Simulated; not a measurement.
# Cu2Se: the cost of one run

Method: DFT PBE, scalar-relativistic, plane waves, PAW.

4 further runs of the same task are left out: 2 that didn't finish, 2 set aside as unsound or not needed.

### 1 The starting structure

It takes space group Fm-3m (No. 225, cubic). The conventional cell has a = 5.834 Å, b = 5.834 Å, c = 5.834 Å, α = 90.00°, β = 90.00°, γ = 90.00°. Cu (site symmetry -43m) is surrounded by 4 Se at 2.53 Å. Around Se (site symmetry m-3m) lie 8 Cu at 2.53 Å.

Coordinates:

```cif
data_structure
_symmetry_space_group_name_H-M 'Fm-3m'
_symmetry_Int_Tables_number 225
_cell_length_a 5.8337
_cell_length_b 5.8337
_cell_length_c 5.8337
_cell_angle_alpha 90.000
_cell_angle_beta 90.000
_cell_angle_gamma 90.000
_cell_volume 198.54
loop_
_atom_site_label
_atom_site_type_symbol
_atom_site_symmetry_multiplicity
_atom_site_Wyckoff_symbol
_atom_site_fract_x
_atom_site_fract_y
_atom_site_fract_z
_atom_site_occupancy
Cu1 Cu 8 c 0.75000 0.75000 0.75000 1
Se1 Se 4 a 0.00000 0.00000 0.00000 1
```

It goes back to an entry of the Materials Project, which need not be the stable form.

It is built from the cell relaxed beforehand with the same method (16.54 Å³/atom).

### 2 Zero of energy

The cell is repeated 3 times, 9 atoms in all. Reference values: F = -56158.0669 eV; pressure 0.01 GPa; largest force 0.000 eV/Å; gap on the mesh none (metal). It was computed beforehand with the settings of the runs below.

### 3 Setting up sliding across a plane

The cut lies on the cell's a–b face, a (1 1 1) plane of area 14.74 Å², between layers 0.84 Å apart (Se below, Cu above); the cell is 10.1 Å thick. Vector c is tilted by f times 1·a + 1·b (length 7.145 Å) with the atoms' Cartesian places fixed: one unrelaxed fault per cell.

### 4 f = 0.167

File input.yaml:

```yaml
crystal:
  lattice:
    - [2.9168668073, -2.9168668073, 0.0]
    - [2.9168668073, 0.0, -2.9168668073]
    - [6.8062170082, 5.3474919178, 5.3474919178]
  atoms:
    - { symbol: Cu, position: [0.659718055, 0.659718055, 0.0416833333] }
    - { symbol: Cu, position: [0.881918055, 0.881918055, 0.70835] }
    - { symbol: Cu, position: [0.270818055, 0.270818055, 0.3750166667] }
    - { symbol: Cu, position: [0.576368055, 0.576368055, 0.5416833333] }
    - { symbol: Cu, position: [0.965268055, -0.034731945, 0.20835] }
    - { symbol: Cu, position: [0.187468055, 0.187468055, 0.8750166667] }
    - { symbol: Se, position: [0.840243055, -0.159756945, 0.95835] }
    - { symbol: Se, position: [0.229143055, 0.229143055, 0.6250166667] }
    - { symbol: Se, position: [0.618043055, 0.618043055, 0.2916833333] }
basis:
  ecutwfc: 420
kpoints:
  mp_grid: { grid: [13, 13, 5] }
hamiltonian:
  xc: pbe
scf:
  occupations: { method: gaussian, width: 0.15 }
output:
  forces: true
  stress: true
  eigenvalues: true
```

Started as:

```sh
> dft run input.yaml --threads 2 --pin off --max-ram 5120MiB --backend cpu --events-out ev --progress --plain --runs-dir out
```

What time and memory should one allow on 2 threads of Arm Neoverse V1, shared host?

About 4.3 min, with a peak of 2.2 GiB.
